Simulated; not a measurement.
All-electron card of HgBr

```
Hg Br
1.0
    -2.33000    2.33000    5.56000
     2.33000   -2.33000    5.56000
     2.33000    2.33000   -5.56000
Hg Br
2 2
Direct
  0.10800 0.10800 0.00000
  0.89200 0.89200 0.00000
  0.35800 0.35800 0.00000
  0.64200 0.64200 0.00000
```

Atom numbers follow the list: Hg1, Hg2, Br3, Br4.

Conventional cell: a = 4.660 Å, b = 4.660 Å, c = 11.120 Å, α = 90.00°, β = 90.00°, γ = 90.00°. Around Hg (atom 1) lie 1 Hg at 2.40 Å. Br (atom 3) is surrounded by 1 Hg at 2.78 Å and 1 Br at 3.16 Å.

The geometry is COD entry 1011070, unchecked; take it as a test cell. It is an old determination, and later ones may differ.

No spin–orbit coupling, which matters for the heavy atoms here.

Levels of theory: DFT, PBEsol, all-electron LAPW, scalar-relativistic; DFT, PBEsol, PAW with the program's default frozen-core files, scalar-relativistic.

For LAPW: a Γ-centred 7×7×7 k mesh, Fermi–Dirac smearing of 0.02 eV, basis error target 1 meV/atom, no spin polarisation. PAW takes a cutoff of 420 eV at this cell (files made with PBE, cores remade for this functional). The runs share mesh, smearing and spin set-up. Values come from LAPW unless marked.

| Quantity | Value |
| --- | --- |
| Pressure at this cell | 0.17 GPa |
| Band gap | 1.38 eV, indirect from N (0, 0.5, 0) to the line Γ–M (0.5, 0.5, -0.5) |
| Stress xx, yy, zz (compression positive) | -1.27, -1.27, 3.05 GPa |
| Largest force | 3.392 eV/Å on Hg2 |
| Smallest direct gap on the path | 1.97 eV |
| Löwdin charges (with 0.32 e of the cell spilling out of the atomic basis, so their sizes and signs hang on that basis) | Hg1 0.71, Br3 -0.55 e |
| Bader charges (from the PAW run) | Hg1 +0.42, Br3 -0.42 e |
| Volume per atom | 30.18 Å³ |

Cost: of two timed runs behind this (inputs of 4 atoms), the shorter needed 53 s of wall time and the longer 6.9 min, on one thread of Arm Neoverse V1. Launch command: `dft run input.yaml --threads 1 --pin off --max-ram 4096MiB --backend cpu --events-out ev --progress --plain --runs-dir out`. The hosts were shared, and the program was a development build.
